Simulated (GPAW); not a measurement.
# Cu3Pd (Pm-3m) in GPAW: equation of state with r2SCAN

Aim: the equation of state of Cu3Pd with r2SCAN.

Program: GPAW 26.7.0. These are calculated values, not measurements. Logs are shortened: lines on timing, memory, paths and dates and some standing lists are left out, and cuts for length are marked. The log counts tension as positive stress, the text compression.

## Step 1: The crystal as given

Symmetry: Pm-3m, No. 221, cubic system. Conventional cell: a = 3.690 Å, b = 3.690 Å, c = 3.690 Å, α = 90.00°, β = 90.00°, γ = 90.00°. Pd (site symmetry m-3m) is surrounded by 12 Cu at 2.61 Å. Cu (site symmetry 4/mmm) has 4 Pd at 2.61 Å and 8 Cu at 2.61 Å as nearest neighbours.

## Step 2: Equation of state, r2SCAN

The input, run.py:

```python
from ase import Atoms
from ase.eos import EquationOfState
from ase.io import Trajectory
from ase.units import GPa
from gpaw import GPAW, PW

atoms = Atoms(['Pd', 'Cu', 'Cu', 'Cu'],
              cell=[[3.69, 0.0, 0.0],
                    [0.0, 3.69, 0.0],
                    [0.0, 0.0, 3.69]],
              scaled_positions=[[0.0, 0.0, 0.0],
                                [0.5, 0.5, 0.0],
                                [0.5, 0.0, 0.5],
                                [0.0, 0.5, 0.5]],
              pbc=True)

traj = Trajectory('eos.traj', 'w')
volumes, energies = [], []
for x in [0.94, 0.96, 0.98, 1.0, 1.02, 1.04, 1.06]:
    a = atoms.copy()
    a.set_cell(atoms.cell * x**(1 / 3), scale_atoms=True)
    calc = GPAW(mode=PW(600),
                xc='MGGA_X_R2SCAN+MGGA_C_R2SCAN',
                kpts={'size': (7, 7, 7), 'gamma': True},
                occupations={'name': 'fermi-dirac', 'width': 0.05},
                nbands=45,
                convergence={'density': 1e-05, 'energy': 1e-05},
                maxiter=150,
                txt=f'eos-{x:.2f}.txt')
    a.calc = calc
    energies.append(a.get_potential_energy(force_consistent=True))
    volumes.append(a.get_volume())
    p = -a.get_stress()[:3].mean() / GPa
    calc.write(f'eos-{x:.2f}.gpw')
    traj.write(a)
    print(f'{x:.2f} {volumes[-1]:10.4f} A^3 {energies[-1]:14.6f} eV {p:9.3f} GPa', flush=True)

v0, e0, B = EquationOfState(volumes, energies, eos='birchmurnaghan').fit()
print(f'V0 = {v0:.4f} A^3, E0 = {e0:.6f} eV, B0 = {B / GPa:.2f} GPa')
```

Potentials or basis: GPAW PAW data sets (gpaw-data 1.2.1), pw.

Started as:

```bash
$ OMP_NUM_THREADS=1 python run.py
```

Output:

```text
__  _  _
 | _ |_)|_||  |
 |__||  | ||/\| - 26.7.0

Input parameters:
  mode=PW(ecut=600.0),
  convergence={'density': 1e-05, 'energy': 1e-05},
  kpts=MonkhorstPack(size=(7, 7, 7), gamma=True),
  maxiter=150,
  nbands=45,
  occupations=Occupations(name='fermi-dirac', width=0.05),
  xc=XC(name='MGGA_X_R2SCAN+MGGA_C_R2SCAN')

Diagonalizing LCAO Hamiltonian
Converting LCAO to pw mode
   .--------.
  /|        |
 * |        |
 |Cu        |
 | .--Cu----.
 |/    Cu  /
 Pd-------*

Atoms  # Å, Bohr magnetons
|   | symbol |        x |        y |        z |    initial magnetic moments |
|---|--------|----------|----------|----------|-----------------------------|
| 0 |     Pd | 0.000000 | 0.000000 | 0.000000 | ( 0.0000,  0.0000,  0.0000) |
| 1 |     Cu | 1.807336 | 1.807336 | 0.000000 | ( 0.0000,  0.0000,  0.0000) |
| 2 |     Cu | 1.807336 | 0.000000 | 1.807336 | ( 0.0000,  0.0000,  0.0000) |
| 3 |     Cu | 0.000000 | 1.807336 | 1.807336 | ( 0.0000,  0.0000,  0.0000) |

Unit cell  # Å
| periodic |        x |        y |        z |  lengths |    angles |
|----------|----------|----------|----------|----------|-----------|
|      yes | 3.614673 | 0.000000 | 0.000000 | 3.614673 | 90.000000 |
|      yes | 0.000000 | 3.614673 | 0.000000 | 3.614673 | 90.000000 |
|      yes | 0.000000 | 0.000000 | 3.614673 | 3.614673 | 90.000000 |

Number of symmetries: 48
Symmetry operations  # r_c * U_cc + t_c -> r_c
|    | kind |            matrix            |
|----|------|------------------------------|
|  0 |  E   |  1, 0, 0,  0, 1, 0,  0, 0, 1 |
|  1 |  σ   |  1, 0, 0,  0, 1, 0,  0, 0,-1 |
|  2 |  σ   |  1, 0, 0,  0, 0, 1,  0, 1, 0 |
|  3 |  C4  |  1, 0, 0,  0, 0, 1,  0,-1, 0 |
|  4 |  C4  |  1, 0, 0,  0, 0,-1,  0, 1, 0 |
|  5 |  σ   |  1, 0, 0,  0, 0,-1,  0,-1, 0 |
|  6 |  σ   |  1, 0, 0,  0,-1, 0,  0, 0, 1 |
|  7 |  C2  |  1, 0, 0,  0,-1, 0,  0, 0,-1 |
|  8 |  σ   |  0, 1, 0,  1, 0, 0,  0, 0, 1 |
|  9 |  C2  |  0, 1, 0,  1, 0, 0,  0, 0,-1 |
| 10 |  C3  |  0, 1, 0,  0, 0, 1,  1, 0, 0 |
| 11 |  S6  |  0, 1, 0,  0, 0, 1, -1, 0, 0 |
| 12 |  S6  |  0, 1, 0,  0, 0,-1,  1, 0, 0 |
| 13 |  C3  |  0, 1, 0,  0, 0,-1, -1, 0, 0 |
| 14 |  C4  |  0, 1, 0, -1, 0, 0,  0, 0, 1 |
| 15 |  S4  |  0, 1, 0, -1, 0, 0,  0, 0,-1 |
| 16 |  C3  |  0, 0, 1,  1, 0, 0,  0, 1, 0 |
| 17 |  S6  |  0, 0, 1,  1, 0, 0,  0,-1, 0 |
| 18 |  σ   |  0, 0, 1,  0, 1, 0,  1, 0, 0 |
| 19 |  C4  |  0, 0, 1,  0, 1, 0, -1, 0, 0 |
| 20 |  C2  |  0, 0, 1,  0,-1, 0,  1, 0, 0 |
| 21 |  S4  |  0, 0, 1,  0,-1, 0, -1, 0, 0 |
| 22 |  S6  |  0, 0, 1, -1, 0, 0,  0, 1, 0 |
| 23 |  C3  |  0, 0, 1, -1, 0, 0,  0,-1, 0 |
| 24 |  S6  |  0, 0,-1,  1, 0, 0,  0, 1, 0 |
| 25 |  C3  |  0, 0,-1,  1, 0, 0,  0,-1, 0 |
| 26 |  C4  |  0, 0,-1,  0, 1, 0,  1, 0, 0 |
| 27 |  σ   |  0, 0,-1,  0, 1, 0, -1, 0, 0 |
| 28 |  S4  |  0, 0,-1,  0,-1, 0,  1, 0, 0 |
| 29 |  C2  |  0, 0,-1,  0,-1, 0, -1, 0, 0 |
| 30 |  C3  |  0, 0,-1, -1, 0, 0,  0, 1, 0 |
| 31 |  S6  |  0, 0,-1, -1, 0, 0,  0,-1, 0 |
| 32 |  C4  |  0,-1, 0,  1, 0, 0,  0, 0, 1 |
| 33 |  S4  |  0,-1, 0,  1, 0, 0,  0, 0,-1 |
| 34 |  S6  |  0,-1, 0,  0, 0, 1,  1, 0, 0 |
| 35 |  C3  |  0,-1, 0,  0, 0, 1, -1, 0, 0 |
| 36 |  C3  |  0,-1, 0,  0, 0,-1,  1, 0, 0 |
| 37 |  S6  |  0,-1, 0,  0, 0,-1, -1, 0, 0 |
| 38 |  σ   |  0,-1, 0, -1, 0, 0,  0, 0, 1 |
| 39 |  C2  |  0,-1, 0, -1, 0, 0,  0, 0,-1 |
| 40 |  σ   | -1, 0, 0,  0, 1, 0,  0, 0, 1 |
| 41 |  C2  | -1, 0, 0,  0, 1, 0,  0, 0,-1 |
| 42 |  C2  | -1, 0, 0,  0, 0, 1,  0, 1, 0 |
| 43 |  S4  | -1, 0, 0,  0, 0, 1,  0,-1, 0 |
| 44 |  S4  | -1, 0, 0,  0, 0,-1,  0, 1, 0 |
| 45 |  C2  | -1, 0, 0,  0, 0,-1,  0,-1, 0 |
[... 66 lines left out ...]
    |   5s |  0.000 |      -3.315 |    1.228 |
    |   4p |  6.000 |     -51.209 |    1.360 |
    |   5p |  0.000 |      -0.314 |    1.360 |
    |   4d | 10.000 |      -4.047 |    1.228 |
    |    s |        |      23.896 |    1.228 |
    |    d |        |      23.165 |    1.228 |

    Using partial waves for Pd as LCAO basis

  Cu:
    name:    Copper
    Z:       29.0
    valence: 11
    core:    18
    charge:  0.0  # [|e|]
    compensation charges:
      type: gauss
      rc: 0.33  # [Å]
      lmax: 2
    cutoffs:
      filter: 2.06  # [Å]
      core: 2.43  # [Å]
    projectors
    | kind |    occ | energy [eV] | rcut [Å] |
    |------|--------|-------------|----------|
    |   4s |  1.000 |      -4.609 |    1.164 |
    |   4p |  0.000 |      -0.698 |    1.164 |
    |   3d | 10.000 |      -5.039 |    1.058 |
    |    s |        |      22.603 |    1.164 |
    |    p |        |      26.513 |    1.164 |
    |    d |        |      22.172 |    1.058 |

    Using partial waves for Cu as LCAO basis

Reference energy: -272291.846241  # eV

eigensolver:
  PPCG
  Converge bands: occupied
  niter=2

density mixing:
  MSR1-Mixer
  Pratt-step length: 0.05
  Maximum mixing coefficient: 0.75
  Old densities: 10
  SVD Regularization: 0.005
  Good broyden scale: 1.0
  Trust region scale: 1.0
  Backstep threshold: 4.0
  History deletion threshold: 6.0
  Fourier metric: weight=20.0, sigma=0.015

occupation numbers:
  Fermi-Dirac:
    width: 0.0500  # eV

poisson solver:
  ecut: 4800.0  # eV

xc functional:
  name: MGGA_X_R2SCAN+MGGA_C_R2SCAN with 2 nearest neighbor stencil

convergence criteria:
[... 6 lines left out ...]
|iter     | |      energy | eigst |  dens |
|---------|-|-------------|-------|-------|
|iter:   1| |  -53.218673 | +0.34 |       |
|iter:   2| |  -47.746600 | -1.22 | -0.97 |
|iter:   3| |  -46.794226 | -1.95 | -1.12 |
|iter:   4| |  -46.587042 | -2.12 | -1.40 |
|iter:   5| |  -46.586028 | -2.50 | -1.76 |
|iter:   6| |  -46.593544 | -2.86 | -2.19 |
|iter:   7| |  -46.593053 | -3.72 | -2.61 |
|iter:   8| |  -46.592554 | -5.14 | -2.81 |
|iter:   9| |  -46.592403 | -5.85 | -3.35 |
|iter:  10| |  -46.592334c| -6.02 | -3.48 |
|iter:  11| |  -46.592334c| -7.52c| -4.49 |
|iter:  12| |  -46.592334c| -7.90c| -4.73 |
|iter:  13| |  -46.592334c| -7.59c| -5.06c|

Converged in 13 steps
Energy contributions relative to reference atoms: (reference = -272291.846241)

Energy contributions:
  Kinetic:          10.480143
  Coulomb:         -16.303494
  Zero:             -0.071669
  External:          0.000000
  Xc:              -40.691908
  Entropy:          -0.010812
  Spinorbit:         0.000000
  ----------------------------
  Free energy:     -46.597740
  Extrapolated:    -46.592334

dipole moment: (-18.517891, -18.517891, -18.517891)  # |e|*Ang

Fermi level: 9.069
Eigenvalues  # (at kpt = [0.000, 0.000, 0.000])
| band index |      eig [eV] | occ [0-2] |
|------------|---------------|-----------|
|          0 |       -42.596 |     2.000 |
|        ... |               |           |
|         16 |         7.693 |     2.000 |
|         17 |         7.693 |     2.000 |
|         18 |         7.693 |     2.000 |
|         19 |         8.070 |     2.000 |
|         20 |         8.070 |     2.000 |
|         21 |         8.585 |     2.000 |
[... 8 lines left out ...]
|         30 |        22.264 |     0.000 |
|         31 |        22.264 |     0.000 |
|        ... |               |           |
|         44 |        36.254 |     0.000 |

No gap
No difference between direct/indirect transitions

Stress tensor  # eV/Ang^3
|         x |         y |         z |
|-----------|-----------|-----------|
| -0.071117 |  0.000000 |  0.000000 |
|  0.000000 | -0.071117 |  0.000000 |
|  0.000000 |  0.000000 | -0.071117 |

# Writing to eos-0.94.gpw (mode='')
```

stdout:

```text
0.94    47.2288 A^3     -46.597740 eV    11.394 GPa
0.96    48.2337 A^3     -46.656188 eV     6.894 GPa
0.98    49.2385 A^3     -46.688047 eV     2.923 GPa
1.00    50.2434 A^3     -46.696440 eV    -0.568 GPa
1.02    51.2483 A^3     -46.684118 eV    -3.641 GPa
1.04    52.2531 A^3     -46.654618 eV    -6.372 GPa
1.06    53.2580 A^3     -46.608077 eV    -8.772 GPa
V0 = 50.1353 A^3, E0 = -46.696590 eV, B0 = 165.55 GPa
```

Run time: 12 min. Hardware: 1 thread of Arm Neoverse V2, shared host; peak memory 1 GiB.

Results:

```
Equilibrium volume : 12.53 Å³/atom (rough: see the caveat)
Bulk modulus       : 166 GPa (rough)
```

Energy against volume, from the lowest point:
| volume (Å³/atom) | energy (meV/atom) |
| --- | --- |
| 11.807 | 24.67 |
| 12.058 | 10.06 |
| 12.310 | 2.10 |
| 12.561 | 0.00 |
| 12.812 | 3.08 |
| 13.063 | 10.46 |
| 13.315 | 22.09 |

Caveat: with these Cu and Au data sets, volumes or pressures lay over 1.5 % or 2 GPa off other programs in two to four cells of ten; the PAW data sets were made with another functional, which shifts forces and pressure a little.
